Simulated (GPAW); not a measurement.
Crystal: SnS.

```
Sn S
1.0
     0.00000    2.90000    2.90000
     2.90000    0.00000    2.90000
     2.90000    2.90000    0.00000
Sn S
1 1
Cartesian
  2.9000 2.9000 2.9000
  0.0000 0.0000 0.0000
```

Measurements of this composition are mostly on another form, of space group No. 62.

Base run:

* Program: GPAW 26.7.0
* Functional: PBE
* Potentials or basis: GPAW PAW data sets (gpaw-data 1.2.1)
* Cutoff: 450 eV
* Basis: pw
* k mesh: 7 × 7 × 7
* Occupations: fermi-dirac, width 0.05 eV
* Spin: no spin polarisation

Its results: pressure 0.2 GPa.

Task: The run is repeated on the same cell with these changes: cutoff from 450 eV to 500 eV. What comes out?

Result: Pressure 0.8 GPa.

Caveats: the cutoff is short for stress and forces, so pressures can be off by a GPa or more.

Run times: of two timed runs behind this (PBE single point), the shorter took 7.1 s of wall time and the longer 13 s, on one thread of Intel Xeon Platinum 8259CL (Skylake/Cascade Lake) or Intel Xeon Platinum 8581C (Emerald Rapids). Shared hosts.
